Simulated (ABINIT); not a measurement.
# Tl (P6_3/mmc) in ABINIT: positron lifetime with PBE

Aim: the positron lifetime of Tl with PBE.

Everything below comes from runs of ABINIT 10.8.3 (patched build). Logs are shortened: lines on timing, memory, paths and dates and some standing lists are left out, and cuts for length are marked. The log counts tension as positive stress, the text compression.

**1. The structure**

It takes space group P6_3/mmc (No. 194, hexagonal). The conventional cell has a = 3.456 Å, b = 3.456 Å, c = 5.525 Å, α = 90.00°, β = 90.00°, γ = 120.00°. Around Tl (site symmetry -6m2) lie 12 Tl at 3.41 to 3.46 Å.

**2. Positron lifetime, PBE**

run.abi reads:

```
# Datasets
ndtset 2

# Pseudopotentials
pp_dirpath "./"
pseudos "Tl.GGA_PBE-JTH.xml"

# Structure
acell 3*1.0
rprim
     6.5308934867     0.0000000000     0.0000000000
    -3.2654467434     5.6559196689     0.0000000000
     0.0000000000     0.0000000000    10.4407368386
ntypat 1
znucl 81
natom 2
typat 1 1
xred
            2/3            1/3            3/4
            1/3            2/3            1/4

# Plane-wave basis
ecut 517.016339 eV
pawecutdg 38.0

# Exchange and correlation
ixc 11

# SCF cycle
nstep 80

# Output
iomode 3
prteig 0
prtebands 0
prtwf 0

# Dataset 1: electrons
kptopt1 1
ngkpt1 6 6 4
nshiftk1 1
shiftk1 0.0 0.0 0.0
nband1 17
occopt1 3
tsmear1 0.00734986
tolvrs1 1.0e-10
prtden1 1

# Dataset 2: positron in the electrons' density
positron2 1
ixcpositron2 3
getden2 1
kptopt2 0
nkpt2 1
kpt2 0.0 0.0 0.0
nband2 1
occopt2 2
occ2 1.0
posocc2 1.0
toldfe2 1.0e-7
nline2 10
nnsclo2 2
optforces2 0
optstress2 0
prtden2 0
```

Potentials or basis: JTH PAW PBE v2.0.

Run with:

```sh
$ abinit run.abi > log 2>&1
```

run.abo:

```text
.Version 10.8.3 of ABINIT
 DATASET    1 : space group P6_3/m m c (#194); Bravais hP (primitive hexag.)
================================================================================
 Values of the parameters that define the memory need for DATASET  1.
     intxc =       0    ionmov =       0      iscf =      17    lmnmax =      18
     lnmax =       6     mgfft =      45  mpssoang =       3    mqgrid =    3001
     natom =       2  nloc_mem =       2    nspden =       1   nspinor =       1
    nsppol =       1      nsym =      24    n1xccc =       1    ntypat =       1
    occopt =       3   xclevel =       2
       mpw =        1546          nfft =       32805          nkpt =          21
 PAW method is used; the additional fine FFT grid is defined by:
   mgfftf=        60    nfftf =     96000
================================================================================
================================================================================

 DATASET    2 : space group P6_3/m m c (#194); Bravais hP (primitive hexag.)
================================================================================
 Values of the parameters that define the memory need for DATASET  2.
     intxc =       0    ionmov =       0      iscf =      17    lmnmax =      18
     lnmax =       6     mgfft =      45  mpssoang =       3    mqgrid =    3001
     natom =       2  nloc_mem =       2    nspden =       1   nspinor =       1
    nsppol =       1      nsym =      24    n1xccc =       1    ntypat =       1
    occopt =       2   xclevel =       2
       mpw =         773          nfft =       32805          nkpt =           1
 PAW method is used; the additional fine FFT grid is defined by:
   mgfftf=        60    nfftf =     96000
================================================================================
================================================================================

--------------------------------------------------------------------------------
------------- Echo of variables that govern the present computation ------------
--------------------------------------------------------------------------------
 -outvars: echo values of preprocessed input variables --------
            acell      1.0000000000E+00  1.0000000000E+00  1.0000000000E+00 Bohr
              amu      2.04383300E+02
             ecut      1.90000000E+01 Hartree
           getden1          0
           getden2          1
              ixc          11
      ixcpositron1          1
      ixcpositron2          3
           jdtset        1    2
           kptopt1          1
           kptopt2          0
         kptrlatt        6    0    0      0    6    0      0    0    4
          kptrlen1     3.91853609E+01
          kptrlen2     3.00000000E+01
            natom           2
            nband1         17
            nband2          1
           ndtset           2
            ngfft          27      27      45
          ngfftdg          40      40      60
             nkpt1         21
             nkpt2          1
            nline1          4
            nline2         10
           nnsclo1          0
           nnsclo2          2
            nstep          80
             nsym          24
           ntypat           1
           occopt1          3
           occopt2          2
        optforces1          2
        optforces2          0
        optstress1          1
        optstress2          0
        pawecutdg      3.80000000E+01 Hartree
         positron1          0
         positron2          1
           prtden1          1
           prtden2          0
        prtebands           0
           prteig           0
            prtwf           0
            rprim      6.5308934867E+00  0.0000000000E+00  0.0000000000E+00
                      -3.2654467434E+00  5.6559196689E+00  0.0000000000E+00
                       0.0000000000E+00  0.0000000000E+00  1.0440736839E+01
           shiftk1     0.00000000E+00  0.00000000E+00  0.00000000E+00
           shiftk2     5.00000000E-01  5.00000000E-01  5.00000000E-01
          spgroup         194
           toldfe1     0.00000000E+00 Hartree
           toldfe2     1.00000000E-07 Hartree
           tolvrs1     1.00000000E-10
           tolvrs2     0.00000000E+00
           tsmear1     7.34986000E-03 Hartree
           tsmear2     1.00000000E-02 Hartree
            typat      1  1
           useylm           1
           xangst      1.7279999988E+00  9.9766126448E-01  4.1437499972E+00
                      -1.7639497606E-11  1.9953225290E+00  1.3812499991E+00
            xcart      3.2654467433E+00  1.8853065563E+00  7.8305526289E+00
                      -3.3333819475E-11  3.7706131126E+00  2.6101842096E+00
             xred      6.6666666667E-01  3.3333333333E-01  7.5000000000E-01
                       3.3333333333E-01  6.6666666667E-01  2.5000000000E-01
            znucl       81.00000

[... 292 lines left out ...]
 Integrated electronic density in atomic spheres:
 ------------------------------------------------
 Atom  Sphere_radius  Integrated_density
    1        2.41560          0.04285261
    2        2.41560          0.04285261

--------------------------------------------------------------------------------
 Results for electron-positron annihilation:

2 computations of positron lifetime have been performed (with different enhancement factors).

########## Lifetime computation 1

 # Zero-positron density limit of Arponen and Pajanne provided by Boronski & Nieminen
   + GGA corrections
   Ref.: Boronski and R.M. Nieminen, Phys. Rev. B 34, 3820 (1986)
         B. Barbiellini, M.J. Puska, T. Torsti and R.M.Nieminen, Phys. Rev. B 51, 7341 (1995)
 # Enhancement factor of Boronski & Nieminen
   Ref.: Boronski and R.M. Nieminen, Phys. Rev. B 34, 3820 (1986)

 Positron lifetime                         (ps)   =  2.37045498E+02
 Positron lifetime with IPM for core elec. (ps)   =  2.41045028E+02
 Annihilation rate                         (ns-1) =  4.21859942E+00
 Annihilation rate with IPM for core elec. (ns-1) =  4.14860248E+00

 Annihilation rate core/valence decomposition:
   Core    contribution to ann.rate          (ns-1) =  3.28224014E-01
   Valence contribution to ann.rate          (ns-1) =  3.89037540E+00
   Core    contribution to ann.rate with IPM (ns-1) =  2.44095264E-01
   Valence contribution to ann.rate with IPM (ns-1) =  3.90450722E+00

 Annihilation rate PAW decomposition:
   Plane-wave contribution to ann.rate          (ns-1) =  3.85845154E+00
   Plane-wave valence contribution to ann.rate  (ns-1) =  3.78958670E+00
   On-site core contribution to ann.rate        (ns-1) =  2.59359172E-01
   On-site valence contribution to ann.rate     (ns-1) =  1.00788704E-01
   Plane-wave contribution to ann.rate with IPM (ns-1) =  3.82343699E+00
   Plane-wave core contrb. to ann.rate with IPM (ns-1) =  2.41532648E-02

########## Lifetime computation 2

 # Zero-positron density limit of Arponen and Pajanne provided by Boronski & Nieminen
   + GGA corrections
   Ref.: Boronski and R.M. Nieminen, Phys. Rev. B 34, 3820 (1986)
         B. Barbiellini, M.J. Puska, T. Torsti and R.M.Nieminen, Phys. Rev. B 51, 7341 (1995)
 # Enhancement factor of Boronski & Nieminen IN THE RPA LIMIT
   Ref.: Boronski and R.M. Nieminen, Phys. Rev. B 34, 3820 (1986)

 Positron lifetime                         (ps)   =  2.12360138E+02
 Positron lifetime with IPM for core elec. (ps)   =  2.15553042E+02
 Annihilation rate                         (ns-1) =  4.70898169E+00
 Annihilation rate with IPM for core elec. (ns-1) =  4.63922936E+00

 Annihilation rate core/valence decomposition:
   Core    contribution to ann.rate          (ns-1) =  3.29092229E-01
   Valence contribution to ann.rate          (ns-1) =  4.37988946E+00
   Core    contribution to ann.rate with IPM (ns-1) =  2.44095264E-01
   Valence contribution to ann.rate with IPM (ns-1) =  4.39513410E+00

 Annihilation rate PAW decomposition:
   Plane-wave contribution to ann.rate          (ns-1) =  4.34927551E+00
   Plane-wave valence contribution to ann.rate  (ns-1) =  4.27949503E+00
   On-site core contribution to ann.rate        (ns-1) =  2.59311748E-01
   On-site valence contribution to ann.rate     (ns-1) =  1.00394431E-01
   Plane-wave contribution to ann.rate with IPM (ns-1) =  4.31457180E+00
   Plane-wave core contrb. to ann.rate with IPM (ns-1) =  2.41532648E-02

      (*) IPM=Independent particle Model

================================================================================

 ----iterations are completed or convergence reached----

 Mean square residual over all n,k,spin=   20.187E-21; max=  20.187E-21
 reduced coordinates (array xred) for    2 atoms
       0.666666666667      0.333333333333      0.750000000000
       0.333333333333      0.666666666667      0.250000000000
 rms dE/dt=  0.0000E+00; max dE/dt=  0.0000E+00; dE/dt below (all hartree)
    1       0.000000000000      0.000000000000      0.000000000000
    2       0.000000000000      0.000000000000      0.000000000000

 cartesian coordinates (angstrom) at end:
    1      1.72799999881712     0.99766126448315     4.14374999720575
    2     -0.00000000001764     1.99532252896630     1.38124999906858
 length scales=  1.000000000000  1.000000000000  1.000000000000 bohr
              =  0.529177210544  0.529177210544  0.529177210544 angstroms
 Fermi (or HOMO) energy (hartree) =  -0.41139   Average Vxc (hartree)=  -0.29689
 Eigenvalues (hartree) for nkpt=   1  k points:
 kpt#   1, nband=  1, wtk=  1.00000, kpt=  0.0000  0.0000  0.0000 (reduced coord)
  -0.41139

--- !EnergyTerms
iteration_state     : {dtset: 2, }
comment             : Components of total free energy in Hartree
kinetic             :  1.17554399134731E-01
local_psp           : -7.51745396390866E-01
PAW spherical_terms :  5.34237835270497E-03
positronic          : -6.28848618903429E-01
electronic          : -1.02472508165778E+02
electron_positron_interaction:  2.17481178144691E-01
total_energy        : -1.02883875606537E+02
total_energy_eV     : -2.79961287761295E+03
...

--- !EnergyTermsDC
iteration_state     : {dtset: 2, }
comment             : '"Double-counting" decomposition of free energy'
band_energy         : -4.11387102640321E-01
PAW spherical_terms :  0.00000000000000E+00
electron_positron_dc: -2.17463215734762E-01
positronic          : -6.28850318375082E-01
electronic          : -1.02472508165778E+02
electron_positron_interaction:  2.17481178144691E-01
total_energy_dc     : -1.02883877306009E+02
total_energy_dc_eV  : -2.79961292385793E+03
...

== END DATASET(S) ==============================================================
================================================================================

 -outvars: echo values of variables after computation  --------
            acell      1.0000000000E+00  1.0000000000E+00  1.0000000000E+00 Bohr
           etotal1    -1.0247250817E+02
           etotal2    -1.0288387731E+02
            fcart1     6.1844031647E-29  3.5705668320E-29 -0.0000000000E+00
                      -6.1844031647E-29 -3.5705668320E-29 -0.0000000000E+00
            fcart2     9.9999999999E+99  9.9999999999E+99  9.9999999999E+99
                       9.9999999999E+99  9.9999999999E+99  9.9999999999E+99
            rprim      6.5308934867E+00  0.0000000000E+00  0.0000000000E+00
                      -3.2654467434E+00  5.6559196689E+00  0.0000000000E+00
                       0.0000000000E+00  0.0000000000E+00  1.0440736839E+01
           strten1    -6.1286521733E-05 -6.1286521754E-05 -9.9325176179E-05
                       0.0000000000E+00  0.0000000000E+00  6.9468649930E-14
           strten2     9.9999999999E+99  9.9999999999E+99  9.9999999999E+99
                       9.9999999999E+99  9.9999999999E+99  9.9999999999E+99
           xangst      1.7279999988E+00  9.9766126448E-01  4.1437499972E+00
                      -1.7639497606E-11  1.9953225290E+00  1.3812499991E+00
             xred      6.6666666667E-01  3.3333333333E-01  7.5000000000E-01
                       3.3333333333E-01  6.6666666667E-01  2.5000000000E-01
 Calculation completed.
```

It took 22 s on 1 thread of Arm Neoverse V1, shared host; peak memory 0.11 GiB.

Results:

- Free energy: -2788.4190 eV
- Band gap on the k mesh: none (metal or under the smearing width)
- Positron lifetime, one positron a cell: 237 ps
- Positron lifetime, core in the independent-particle model: 216 ps
- Positron lifetime: 212 ps

Caveat: the PAW basis is incomplete for the positron. The run has no spin-orbit coupling, so splittings on Tl are missing.
